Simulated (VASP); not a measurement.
AgAu under changes of volume

One of the cells (17.520 Å³/atom); the others are scaled copies at fixed shape and fractional positions:

```
Au Ag
1.0
     2.92979    0.00000    0.00000
    -1.46489    2.53727    0.00000
     0.00000    0.00000    4.71373
Au Ag
1 1
Direct
  0.66667 0.33333 0.00000
  0.00000 0.00000 0.50000
```

The cell comes from a database or a generator and needn't be the stable form of this composition.

```yaml
Program: VASP 6.6.1
Functional: r2SCAN
Potentials_or_basis: VASP PAW PBE potentials, release 64 (Au, Ag)
Cutoff: 520 eV
k_mesh: 8 × 8 × 6
Occupations: fermi-dirac, width 0.05 eV
Spin: no spin polarisation
```

```tsv
volume (Å³/atom)	energy over the lowest point (meV/atom)	pressure (GPa)
16.819	12.25	5.6
17.170	3.05	2.6
17.520	0.00	0.0
17.871	2.43	-2.4
18.221	?	?
```

What does the run at 18.221 Å³/atom give?

Energy over the lowest point 9.64 meV/atom; pressure -4.4 GPa.

Worked out: A Birch-Murnaghan fit of order 2 (a polynomial in V^(-2/3)) to the other rows has its minimum at 17.53 Å³/atom with B0 = V·E''(V) = 126 GPa at fixed shape and positions, which overstates the stiffness. It gives 9.86 meV/atom at 18.221 Å³/atom, against the run's 9.64, and -dE/dV = -4.5 GPa, against -4.4.

Energies are extrapolated to zero smearing.

Caveats: the PAW data sets were made with another functional, which shifts forces and pressure a little.

Time and hardware: 5 timed runs behind this (r2SCAN equation of state; inputs of 2 atoms) took 69 to 78 s of wall time each (median 76 s), on one MPI rank of AMD EPYC 9R45 (Zen 5). Launch command: `mpirun -np 1 vasp_std > vasp.out`. The hosts were shared with other jobs.
